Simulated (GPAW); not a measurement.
**In: relaxation of cell and atoms with PBEsol**

In:

```
CELL_PARAMETERS angstrom
3.33548 0.00000 0.00000
-1.66774 2.88861 0.00000
0.00000 0.00000 5.50914
ATOMIC_POSITIONS crystal
In 0.66667 0.33333 0.75000
In 0.33333 0.66667 0.25000
```

This isn't the form of In at room conditions, which is tetragonal.

```yaml
Program: GPAW 26.7.0
Task: relaxation of cell and atoms
Functional: PBEsol
Potentials_or_basis: PAW data sets generated in the run's folder for this functional
Cutoff: 600 eV
Basis: pw
k_mesh: 7 × 7 × 4
Occupations: fermi-dirac, width 0.05 eV
Spin: no spin polarisation
Target_pressure: 30 GPa
Maxiter: 150
Optimizer: BFGS
Fmax: 0.02 eV/Å
Max_steps: 60
Target_pressure: 30 GPa
Convergence: density=1e-05 forces=0.0001
```

```json
{
 "Relaxed volume": "18.75 Å³/atom",
 "Relaxed cell": "a = 2.979 Å, b = 2.979 Å, c = 4.880 Å, α = 90.00°, β = 90.00°, γ = 120.00°",
 "Space group after relaxing (to 0.05 Å)": "P6_3/mmc (No. 194)",
 "Energy change on relaxing (the enthalpy is what falls)": "+442.4 meV/atom",
 "Ionic steps": "7",
 "Pressure after relaxing": "30.1 GPa",
 "Band gap on the k mesh": "none (metal or under the smearing width)"
}
```

Stress tensor (GPa, compression positive):
```
30.11  0.00  0.00
 0.00 30.11  0.00
 0.00  0.00 29.96
```

The path:
```
step  energy change (eV)  largest force (eV/Å)  pressure (GPa)  volume (Å³)
   1              0.0000                0.0000           -2.06        53.08
   2              0.0157                0.0001            3.51        47.37
   3              1.3313                0.0001           41.12        35.48
   4              0.7915                0.0000           27.68        38.02
   5              0.8774                0.0000           29.87        37.54
   6              0.8831                0.0000           30.02        37.51
   7              0.8848                0.0000           30.06        37.50
```

Final structure:
```
In
1.0
     2.97880    0.00000    0.00000
    -1.48940    2.57971    0.00000
     0.00000    0.00000    4.87989
In
2
Direct
  0.66667 0.33333 0.75000
  0.33333 0.66667 0.25000
```

Levels at points of the mesh, in eV from the Fermi level:
| k point | band 11 | band 12 | band 13 | band 14 | band 15 | band 16 |
| --- | --- | --- | --- | --- | --- | --- |
| (0.00, 0.00, 0.00) | -12.36 | -5.20 | -4.52 | 10.86 | 10.86 | 11.55 |
| (0.00, 0.00, 0.50) | -10.51 | -10.51 | 3.96 | 3.96 | 11.84 | 11.84 |

It took 110 s on 1 thread of Arm Neoverse V1, with other jobs on the host, peak memory 0.25 GiB.

Caveat: the real-space grid changes only in steps as the cell moves; the volume moved by over 15 % at a fixed basis, so the end points are rough.
